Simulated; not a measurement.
# TaF3 (Pm-3m): notebook, part 2 of 2

The steps go on from the part before.

## Step 4: Relaxation of cell and atoms, PBEsol, target pressure 20 GPa, at which the enthalpy is minimised

File input.yaml:

```yaml
crystal:
  lattice:
    - [3.9012, 0.0, 0.0]
    - [0.0, 3.9012, 0.0]
    - [0.0, 0.0, 3.9012]
  atoms:
    - { symbol: Ta, position: [0.0, 0.0, 0.0] }
    - { symbol: F, position: [0.0, 0.0, 0.5] }
    - { symbol: F, position: [0.0, 0.5, 0.0] }
    - { symbol: F, position: [0.5, 0.0, 0.0] }
hamiltonian:
  xc: pbesol
  pseudopotentials: { kind: paw }
kpoints:
  mp_grid: { grid: [5, 5, 5] }
scf:
  occupations: { method: fermi_dirac, width: 0.05 }
output:
  forces: true
  stress: true
  eigenvalues: true
relax:
  f_tol: 0.01
  max_steps: 40
  cell: { stress_tol: 0.05, p_target: 20.0 }
```

Started as:

```sh
dft run input.yaml --threads 2 --pin off --max-ram 5632MiB --backend cpu --events-out ev --progress --plain --runs-dir out
```

Run time: 2.3 s. Hardware: 2 threads of Arm Neoverse V2, shared host; peak memory 0.3 GiB.

Results (log left out):

| Item | Value |
| --- | --- |
| Free energy | -12208.4895 eV |
| Relaxed volume | 14.88 Å³/atom |
| Relaxed cell | a = 3.905 Å, b = 3.905 Å, c = 3.905 Å, α = 90.00°, β = 90.00°, γ = 90.00° |
| Space group after relaxing (to 0.05 Å) | Pm-3m (No. 221) |
| Energy change on relaxing (the enthalpy is what falls) | -4.9 meV/atom |
| Ionic steps | 4 |
| Pressure after relaxing | 20.0 GPa |
| Band gap on the k mesh | none (metal or under the smearing width) |

The path:
```
step  energy change (eV)  largest force (eV/Å)  volume (Å³)
   1              0.0000                0.0000        59.37
   2             -0.0213                0.0000        59.55
   3             -0.0191                0.0000        59.53
   4             -0.0195                0.0000        59.53
```

Final structure:
```
Ta F
1.0
     3.90461    0.00000    0.00000
     0.00000    3.90461    0.00000
     0.00000    0.00000    3.90461
Ta F
1 3
Direct
  0.00000 0.00000 0.00000
  0.00000 0.00000 0.50000
  0.00000 0.50000 0.00000
  0.50000 0.00000 0.00000
```

Levels at points of the mesh, in eV from the Fermi level:
```
           k point  band 13  band 14  band 15  band 16  band 17  band 18  band 19  band 20  band 21
(0.00, 0.00, 0.00)    -9.16    -9.10    -9.10    -9.10    -1.18    -1.18    -1.18    -0.41     2.69
```

Caveat: the plane-wave basis is chosen anew once the cell has moved, so the energies of steps on either side of that aren't comparable; the pressure holds a Pulay correction of +0.6 GPa for the finite cutoff; the PAW data sets come from PBE, with cores solved anew for the run's functional, which leaves a small shift of forces and pressure.

## Step 5: Relaxation of cell and atoms, PBEsol, target pressure 30 GPa, at which the enthalpy is minimised

Edit input.yaml of step 4 so:

```diff
@@ -24,2 +24,2 @@
   max_steps: 40
-  cell: { stress_tol: 0.05, p_target: 20.0 }
+  cell: { stress_tol: 0.05, p_target: 30.0 }
```

Started as:

```sh
dft run input.yaml --threads 2 --pin off --max-ram 5632MiB --backend cpu --events-out ev --progress --plain --runs-dir out
```

Run time: 4.1 s. Hardware: 2 threads of Arm Neoverse V2, shared host; peak memory 0.3 GiB.

The run converged. Its results:

- Free energy: -12208.0775 eV
- Relaxed volume: 14.22 Å³/atom
- Relaxed cell: a = 3.846 Å, b = 3.846 Å, c = 3.846 Å, α = 90.00°, β = 90.00°, γ = 90.00°
- Space group after relaxing (to 0.05 Å): Pm-3m (No. 221)
- Energy change on relaxing (the enthalpy is what falls): +98.1 meV/atom
- Ionic steps: 7
- Pressure after relaxing: 30.0 GPa
- Band gap on the k mesh: none (metal or under the smearing width)

The path:
```csv
step,energy change (eV),largest force (eV/Å),volume (Å³)
1,0.0000,0.0000,59.37
2,0.4644,0.0000,56.46
3,0.3681,0.0000,56.96
4,0.3715,0.0000,56.95
5,0.3793,0.0000,56.95
6,0.3922,0.0000,56.87
7,0.3925,0.0000,56.87
```

Final structure:
```xyz
4
Lattice="3.8457 0.0000 0.0000 0.0000 3.8457 0.0000 0.0000 0.0000 3.8457" Properties=species:S:1:pos:R:3 pbc="T T T"
Ta    0.0000    0.0000    0.0000
F     0.0000    0.0000    1.9228
F     0.0000    1.9228    0.0000
F     1.9228    0.0000    0.0000
```

Levels at points of the mesh, in eV from the Fermi level:
```tsv
k point	band 15	band 16	band 17	band 18	band 19	band 20
(0.00, 0.00, 0.00)	-9.34	-9.34	-1.26	-1.26	-1.26	-0.54
```

Caveat: the plane-wave basis is chosen anew once the cell has moved, so the energies of steps on either side of that aren't comparable; the pressure holds a Pulay correction of +0.7 GPa for the finite cutoff; the PAW data sets come from PBE, with cores solved anew for the run's functional, which leaves a small shift of forces and pressure. The run has no spin-orbit coupling, so splittings on Ta are missing.

## Step 6: Relaxation of cell and atoms, LDA

Edit input.yaml of step 5 so:

```diff
@@ -11,3 +11,3 @@
 hamiltonian:
-  xc: pbesol
+  xc: lda
   pseudopotentials: { kind: paw }
@@ -24,2 +24,2 @@
   max_steps: 40
-  cell: { stress_tol: 0.05, p_target: 30.0 }
+  cell: { stress_tol: 0.05 }
```

Potentials or basis: built-in PAW.

Started as:

```sh
dft run input.yaml --threads 2 --pin off --max-ram 5632MiB --backend cpu --events-out ev --progress --plain --runs-dir out
```

Wall time 4.2 s (2 threads of Arm Neoverse V2, shared host); peak memory 0.3 GiB.

The run converged. Its results:

```yaml
Free_energy: -12065.1142 eV
Relaxed_volume: 16.38 Å³/atom
Relaxed_cell: a = 4.032 Å, b = 4.032 Å, c = 4.032 Å, α = 90.00°, β = 90.00°, γ = 90.00°
Space_group_after_relaxing_to_0.05_Å: Pm-3m (No. 221)
Energy_gained_by_relaxing: 69.2 meV/atom
Ionic_steps: 8
Pressure_after_relaxing: 0.0 GPa
Band_gap_on_the_k_mesh: none (metal or under the smearing width)
```

Step by step:
| step | energy change (eV) | largest force (eV/Å) | volume (Å³) |
| --- | --- | --- | --- |
| 1 | 0.0000 | 0.0000 | 59.37 |
| 2 | -0.2279 | 0.0000 | 64.41 |
| 3 | -0.2277 | 0.0000 | 64.90 |
| 4 | -0.2275 | 0.0000 | 64.94 |
| 5 | -0.2736 | 0.0000 | 64.94 |
| 6 | -0.2732 | 0.0000 | 65.47 |
| 7 | -0.2729 | 0.0000 | 65.54 |
| 8 | -0.2767 | 0.0000 | 65.54 |

Final structure:
```yaml
crystal:
  lattice:
    - [4.03173, 0.00000, 0.00000]
    - [0.00000, 4.03173, 0.00000]
    - [0.00000, 0.00000, 4.03173]
  atoms:
    - { symbol: Ta, position: [0.00000, 0.00000, 0.00000] }
    - { symbol: F, position: [0.00000, 0.00000, 0.50000] }
    - { symbol: F, position: [0.00000, 0.50000, 0.00000] }
    - { symbol: F, position: [0.50000, 0.00000, 0.00000] }
```

Levels at points of the mesh, in eV from the Fermi level:
| k point | band 15 | band 16 | band 17 | band 18 | band 19 | band 20 |
| --- | --- | --- | --- | --- | --- | --- |
| (0.00, 0.00, 0.00) | -8.42 | -8.42 | -1.00 | -1.00 | -1.00 | -0.35 |

Caveat: the plane-wave basis is chosen anew once the cell has moved, so the energies of steps on either side of that aren't comparable; the pressure holds a Pulay correction of +0.7 GPa for the finite cutoff; the PAW data sets come from PBE, with cores solved anew for the run's functional, which leaves a small shift of forces and pressure. Spin-orbit coupling is left out, which matters for the levels of Ta.

## Step 7: Relaxation of cell and atoms, PBE

Edit input.yaml of step 6 so:

```diff
@@ -11,3 +11,3 @@
 hamiltonian:
-  xc: lda
+  xc: pbe
   pseudopotentials: { kind: paw }
```

Started as:

```sh
dft run input.yaml --threads 2 --pin off --max-ram 5632MiB --backend cpu --events-out ev --progress --plain --runs-dir out
```

It took 6 s on 2 threads of Arm Neoverse V2, shared host; peak memory 0.31 GiB.

Results (log left out):

- Free energy: -12358.5570 eV
- Relaxed volume: 17.52 Å³/atom
- Relaxed cell: a = 4.123 Å, b = 4.123 Å, c = 4.123 Å, α = 90.00°, β = 90.00°, γ = 90.00°
- Space group after relaxing (to 0.05 Å): Pm-3m (No. 221)
- Energy gained by relaxing: 184.0 meV/atom
- Ionic steps: 10
- Pressure after relaxing: 0.0 GPa
- Band gap on the k mesh: none (metal or under the smearing width)

Step by step:
| step | energy change (eV) | largest force (eV/Å) | volume (Å³) |
| --- | --- | --- | --- |
| 1 | 0.0000 | 0.0000 | 59.37 |
| 2 | -0.6401 | 0.0000 | 67.80 |
| 3 | -0.6433 | 0.0000 | 68.62 |
| 4 | -0.6430 | 0.0000 | 68.76 |
| 5 | -0.7274 | 0.0000 | 68.76 |
| 6 | -0.7319 | 0.0000 | 69.83 |
| 7 | -0.7313 | 0.0000 | 70.06 |
| 8 | -0.7361 | 0.0000 | 70.06 |
| 9 | -0.7360 | 0.0000 | 70.10 |
| 10 | -0.7360 | 0.0000 | 70.10 |

Final structure:
```cif
data_structure
_symmetry_space_group_name_H-M 'P 1'
_symmetry_Int_Tables_number 1
_cell_length_a 4.1232
_cell_length_b 4.1232
_cell_length_c 4.1232
_cell_angle_alpha 90.000
_cell_angle_beta 90.000
_cell_angle_gamma 90.000
_cell_volume 70.10
loop_
_atom_site_label
_atom_site_type_symbol
_atom_site_fract_x
_atom_site_fract_y
_atom_site_fract_z
_atom_site_occupancy
Ta1 Ta 0.00000 0.00000 0.00000 1
F1 F 0.00000 0.00000 0.50000 1
F2 F 0.00000 0.50000 0.00000 1
F3 F 0.50000 0.00000 0.00000 1
```

Levels at points of the mesh, in eV from the Fermi level:
```tsv
k point	band 15	band 16	band 17	band 18	band 19	band 20
(0.00, 0.00, 0.00)	-8.04	-8.04	-0.87	-0.87	-0.87	-0.08
```

Caveat: the volume moved by over 15 %; the plane-wave basis is chosen anew once the cell has moved, so the energies of steps on either side of that aren't comparable; the pressure holds a Pulay correction of +0.5 GPa for the finite cutoff.

## Step 8: Overview

```csv
level,cell,target pressure (GPa),gap on the mesh (eV),pressure (GPa),relaxed volume (Å³/atom)
PBEsol,relaxed to 5 GPa,5,none,5.0,-
PBEsol,relaxed to 10 GPa,10,none,10.0,-
PBEsol,relaxed to 20 GPa,20,none,20.0,-
PBEsol,relaxed to 30 GPa,30,none,30.0,-
LDA,relaxed,-,none,0.0,16.38
PBE,relaxed,-,none,0.0,17.52
```

Alike in all rows: task relaxation of cell and atoms; potentials or basis built-in PAW; no spin polarisation; k mesh 5 × 5 × 5; cutoff (eV) 420; smearing fermi-dirac 0.05 eV.

Caveats: the plane-wave basis is chosen anew once the cell has moved, so the energies of steps on either side of that aren't comparable; the PAW data sets come from PBE, with cores solved anew for the run's functional, which leaves a small shift of forces and pressure (some runs); the volume moved by over 15 % (some runs).

Total energies depend on the potentials used, so only differences within one code and one set of settings carry meaning.
